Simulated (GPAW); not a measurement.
Runs of GPAW 26.7.0 on InP. The structure is cubic, space group F-43m (No. 216). Conventional cell: a = 5.861 Å, b = 5.861 Å, c = 5.861 Å, α = 90.00°, β = 90.00°, γ = 90.00°. In (site symmetry -43m) has 4 P at 2.54 Å as nearest neighbours. P (site symmetry -43m) is surrounded by 4 In at 2.54 Å. 

```tsv
task	level	potentials or basis	cell	k mesh	cutoff (eV)	smearing	eigensolver	band path	band points	optimizer	fmax	grid spacing	mesh quality	gap on the mesh (eV)	pressure (GPa)	V0 of scaled cells (Å³/atom)	relaxed volume (Å³/atom)	B0 (GPa)
electron localisation function	OLYP	PAW data sets generated in the run's folder for this functional, pw	as given	5 × 5 × 5	510	fermi-dirac 0.01 eV	davidson	-	-	-	-	-	coarse	(a)	3.9	-	-	-
equation of state	BP86+D4	PAW data sets generated in the run's folder for this functional, pw	as given	6 × 6 × 6	600	fermi-dirac 0.05 eV	-	-	-	-	-	-	not flagged	-	-	24.99	-	70
band structure	LDA	the program's PAW data sets (release 1.2.1) made for this functional, pw	as given	8 × 8 × 8	600	fermi-dirac 0.05 eV	-	GXWKGLUWLK,UX	60	-	-	-	not flagged	0.48	-1.5	-	-	-
relaxation of cell and atoms	PBE	GPAW PAW data sets (gpaw-data 1.2.1), pw	relaxed	8 × 8 × 8	600	fermi-dirac 0.05 eV	-	-	-	BFGS	0.02 eV/Å	-	not flagged	0.48	0.1	-	26.28	-
single point	PBEsol	PAW data sets generated in the run's folder for this functional, pw	the cell as VASP's run set it	8 × 8 × 8	600	gaussian 0.05 eV	-	-	-	-	-	-	not flagged	0.61	0.4	-	-	-
dielectric tensor	LDA	the program's PAW data sets (release 1.2.1) made for this functional, pw	as given	6 × 6 × 6	450	fermi-dirac 0.001 eV	-	-	-	-	-	-	not flagged	0.47	-	-	-	-
relaxation of cell and atoms	LDA	the program's PAW data sets (release 1.2.1) made for this functional, pw	relaxed	8 × 8 × 8	600	fermi-dirac 0.05 eV	-	-	-	BFGS	0.01 eV/Å	-	not flagged	0.60	0.0	-	24.62	-
equation of state	RPBE+D3	the program's PAW data sets (release 1.2.1) made for this functional, pw	as given	6 × 6 × 6	600	fermi-dirac 0.05 eV	-	-	-	-	-	-	not flagged	-	-	26.18	-	60
single point	PBE	GPAW PAW data sets (gpaw-data 1.2.1), pw	as given	8 × 8 × 8	600	gaussian 0.011 eV	-	-	-	-	-	-	not flagged	0.71	3.0	-	-	-
band structure	PBE	GPAW PAW data sets (gpaw-data 1.2.1), pw	as given	8 × 8 × 8	600	fermi-dirac 0.05 eV	-	GXWKGLUWLK,UX	80	-	-	-	not flagged	0.71	3.0	-	-	-
equation of state	PBE	GPAW PAW data sets (gpaw-data 1.2.1), lcao:dzp	as given	6 × 6 × 6	-	fermi-dirac 0.05 eV	-	-	-	-	-	0.18 Å	not flagged	-	-	26.56	-	(b)
```

Alike in all rows: no spin polarisation.

**Question.** Estimate the missing entries.

**Answer.** (a) 1.04; (b) 59.

Caveats: spin-orbit coupling is left out, which moves the levels of the heavy elements (some runs); the real-space grid changes only in steps as the cell moves (some runs); the cutoff is short for stress and forces, so pressures can be off by a GPa or more (some runs); an odd mesh through Γ misses points on the zone boundary, where band edges often lie (some runs); the dielectric constant isn't converged in the k mesh (some runs); the long-wavelength limit can be off by a per cent or two (some runs); the gap is small at this level, which inflates the dielectric constant (some runs).

A k mesh can miss the band edges, and the runs leave out spin-orbit coupling on In.

Not every run made on this cell is shown here.

Cost: 11 timed runs behind this (inputs of 2 atoms) took 7.4 s to 5.6 min of wall time each (median 49 s), on one thread of various Arm Neoverse and Intel Xeon processors. For example: PBE single point, 17 s; LDA band structure, 45 s; LDA cell relaxation, 45 s; PBE band structure, 55 s; RPBE+D3 equation of state, 56 s; PBE equation of state, 3.3 min. The times give a sense of scale, and aren't a controlled comparison. The hosts were shared with other jobs, which can slow a run.
